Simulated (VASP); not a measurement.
# TePd (P6_3/mmc) in VASP: settings compared, part 2 of 2

VASP 6.6.1. Earlier steps stand in the parts before.

### 3 Single point, r2SCAN

The input, POSCAR:

```
TePd
1.0
    4.1809370342      0.0000000000      0.0000000000
   -2.0904685171      3.6207976832      0.0000000000
    0.0000000000      0.0000000000      5.7358145696
Te Pd
2 2
Direct
    0.3333333333      0.6666666667      0.2500000000
    0.6666666667      0.3333333333      0.7500000000
    0.0000000000      0.0000000000      0.0000000000
    0.0000000000      0.0000000000      0.5000000000
```

The input, INCAR.step1:

```
SYSTEM = TePd
PREC = Accurate
ENCUT = 520
ISMEAR = -1
SIGMA = 0.02
LREAL = .False.
LASPH = .True.
NELM = 100
NBANDS = 24
GGA = PE
ALGO = Normal
EDIFF = 1E-4
LWAVE = .True.
LCHARG = .False.
```

The input, INCAR.step2:

```
SYSTEM = TePd
PREC = Accurate
ENCUT = 520
EDIFF = 1E-6
ISMEAR = -1
SIGMA = 0.02
LREAL = .False.
LASPH = .True.
NELM = 100
ALGO = Normal
ISIF = 2
LWAVE = .False.
LCHARG = .True.
METAGGA = R2SCAN
LMIXTAU = .True.
LELF = .True.
LVHAR = .True.
NBANDS = 24
ISTART = 1
```

The input, KPOINTS:

```
regular mesh
0
Gamma
  6 6 4
  0 0 0
```

Potentials or basis: VASP PAW PBE potentials, release 64 (Te, Pd).

Launch:

```
cat potpaw_PBE.64/Te/POTCAR potpaw_PBE.64/Pd/POTCAR > POTCAR
cp INCAR.step1 INCAR
mpirun -np 1 vasp_std > vasp.out
cp INCAR.step2 INCAR
mpirun -np 1 vasp_std > vasp.out
```

OUTCAR:

```text
SYSTEM = TePd
   PREC = Accurate
   ENCUT = 520
   EDIFF = 1E-6
   ISMEAR = -1
   LREAL = .False.
   LASPH = .True.
   NELM = 100
   ISIF = 2
   METAGGA = R2SCAN
   ISTART = 1

 ion  position               nearest neighbor table
   1  0.333  0.667  0.250-   3 2.81   4 2.81   3 2.81   4 2.81   3 2.81   4 2.81
   2  0.667  0.333  0.750-   3 2.81   4 2.81   3 2.81   4 2.81   3 2.81   4 2.81
   3  0.000  0.000  0.000-   1 2.81   2 2.81   1 2.81   2 2.81   2 2.81   1 2.81   4 2.87   4 2.87

   4  0.000  0.000  0.500-   1 2.81   2 2.81   1 2.81   2 2.81   2 2.81   1 2.81   3 2.87   3 2.87

  LATTYP: Found a hexagonal cell.
 ALAT       =     4.1809370342
 C/A-ratio  =     1.3718969032

  Lattice vectors:

 A1 = (   4.1809370342,   0.0000000000,   0.0000000000)
 A2 = (  -2.0904685171,   3.6207976832,   0.0000000000)
 A3 = (   0.0000000000,   0.0000000000,   5.7358145696)

Analysis of symmetry for initial positions (statically):
=====================================================================
 Subroutine PRICEL returns:
 Original cell was already a primitive cell.

 Routine SETGRP: Setting up the symmetry group for a
 hexagonal supercell.
[... 169 lines left out ...]

 E-fermi :   8.6942     XC(G=0): -11.6435

 val. band max:        8.6031706909   @ k =   0.3333   0.0000   0.5000
 cond. band min:       8.6992695029   @ k =   0.3333   0.0000   0.5000
 fundamental gap:      0.0960988120
 Fermi energy:         8.6941900521

 k-point     1 :       0.0000    0.0000    0.0000
  band No.  band energies     occupation
      1      -5.0732      2.00000
      2      -2.7073      2.00000
      3       2.1219      2.00000
      4       3.2044      2.00000
      5       3.2044      2.00000
      6       4.2532      2.00000
[... 556 lines left out ...]
     23      17.1421      0.00000
     24      17.1421      0.00000

------------------------ aborting loop because EDIFF is reached ----------------------------------------

  FORCE on cell =-STRESS in cart. coord.  units (eV):
  Direction    XX          YY          ZZ          XY          YZ          ZX
  --------------------------------------------------------------------------------------
  -------------------------------------------------------------------------------------
  Total        0.0267324      0.0267324      0.0587390     -0.0000000     -0.0000000      0.0000000
  in kB        0.4932598      0.4932598      1.0838370     -0.0000000     -0.0000000      0.0000000
  external PRESSURE =       0.6901188 kB  Pullay stress =       0.0000000 kB

 VOLUME and BASIS-vectors are now :
 -----------------------------------------------------------------------------
  energy-cutoff  :      520.00
  volume of cell :       86.83
      direct lattice vectors                 reciprocal lattice vectors
     4.180937034  0.000000000  0.000000000     0.239180832  0.138091118  0.000000000
    -2.090468517  3.620797683  0.000000000     0.000000000  0.276182236  0.000000000
     0.000000000  0.000000000  5.735814570     0.000000000  0.000000000  0.174343154

 POSITION                                       TOTAL-FORCE (eV/Angst)
 -----------------------------------------------------------------------------------
     -0.00000      2.41387      1.43395        -0.000000      0.000000      0.000000
      2.09047      1.20693      4.30186        -0.000000      0.000000      0.000000
      0.00000      0.00000      0.00000         0.000000      0.000000      0.000000
      0.00000      0.00000      2.86791         0.000000      0.000000      0.000000
 -----------------------------------------------------------------------------------
    total drift:                               -0.000000      0.000000      0.000000

  FREE ENERGIE OF THE ION-ELECTRON SYSTEM (eV)
  ---------------------------------------------------
  free  energy   TOTEN  =       -98.1439860358 eV

  energy  without entropy=      -98.1369625261  energy(sigma->0) =      -98.14047428
```

OUTCAR.step1:

```text
SYSTEM = TePd
   PREC = Accurate
   ENCUT = 520
   ISMEAR = -1
   LREAL = .False.
   LASPH = .True.
   NELM = 100
[... 793 lines left out ...]
      2.09047      1.20693      4.30186        -0.000000      0.000000      0.000000
      0.00000      0.00000      0.00000        -0.000000      0.000000      0.000000
      0.00000      0.00000      2.86791        -0.000000      0.000000      0.000000
 -----------------------------------------------------------------------------------
    total drift:                               -0.000000      0.000000      0.000000

  FREE ENERGIE OF THE ION-ELECTRON SYSTEM (eV)
  ---------------------------------------------------
  free  energy   TOTEN  =       -18.1037963332 eV

  energy  without entropy=      -18.0947313598  energy(sigma->0) =      -18.09926385
```

Wall time 69 s (1 thread of Intel Xeon 6975P-C (Granite Rapids), shared host); peak memory 0.24 GiB.

What came out:

* Free energy: -98.1440 eV
* Pressure: 0.1 GPa
* Band gap on the k mesh: none (metal or under the smearing width)

Levels at points of the mesh, in eV from the Fermi level:
| k point | band 12 | band 13 | band 14 | band 15 | band 16 | band 17 | band 18 | band 19 | band 20 | band 21 |
| --- | --- | --- | --- | --- | --- | --- | --- | --- | --- | --- |
| (0.00, 0.00, 0.00) | -2.21 | -1.14 | -1.14 | -0.37 | 0.43 | 1.81 | 1.81 | 2.84 | 3.80 | 5.62 |
| (0.50, 0.00, 0.00) | -2.81 | -2.37 | -2.21 | -2.19 | -1.50 | 0.85 | 2.25 | 4.22 | 4.45 | 5.17 |
| (0.00, 0.00, 0.50) | -3.11 | -1.80 | -1.80 | 0.86 | 0.86 | 0.86 | 0.86 | 4.87 | 4.87 | 6.24 |
| (0.50, 0.00, 0.50) | -2.83 | -2.64 | -2.64 | -0.40 | -0.40 | 0.52 | 0.52 | 3.66 | 3.66 | 6.85 |

Caveat: the PAW data sets were made with another functional, which shifts forces and pressure a little. Spin-orbit coupling is left out, which matters for the levels of Te.
